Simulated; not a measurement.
Input and command of a calculation (plane waves; scalar-relativistic PAW potentials unless the input names others):

```yaml
crystal:
  lattice:
    - [0.0, 1.9245774134, 1.9245774134]
    - [1.9245774134, 0.0, 1.9245774134]
    - [1.9245774134, 1.9245774134, 0.0]
  atoms:
    - { symbol: Os, position: [0.0, 0.0, 0.0] }
basis:
  ecutwfc: 420
kpoints:
  mp_grid: { grid: [18, 18, 18] }
hamiltonian:
  xc: pbesol
scf:
  occupations: { method: gaussian, width: 0.1 }
  max_iter: 50
output:
  forces: true
  eigenvalues: true
  stress: true
ENCUT: 400
```

```bash
dft run input.yaml --threads 1 --pin off --max-ram 1331MiB --backend cpu --events-out ev --progress --plain --runs-dir out
```

Question: What is wrong with this input?

Answer: The program refuses it, because of a keyword of another program (ENCUT: not typed → 400). Without that key it is accepted.

Abridged log:
```
Error: YAML parse error: error: line 21 column 1: unknown field `ENCUT`, expected one of crystal, accuracy, basis, kpoints, hamiltonian, magnetization, projection, total_charge, correlation, batch, efield, external_charges, scf, relax, neb, saddle, md, ramp, phonons, dielectric, real_time, elastic, magnetic_configurations, gw, evaluate, workflow, output, checkpoint, execution
  --> <input>:21:1
   |
19 |   eigenvalues: true
20 |   stress: true
21 | ENCUT: 400
   | ^ unknown field `ENCUT`, expected one of crystal, accuracy, basis, kpoints, hamiltonian, magnetization, projection, total_charge, correlation, batch, efield, external_charges, scf, relax, neb, saddle, md, ramp, phonons, dielectric, real_time, elastic, magnetic_configurations, gw, evaluate, workflow, output, checkpoint, execution
```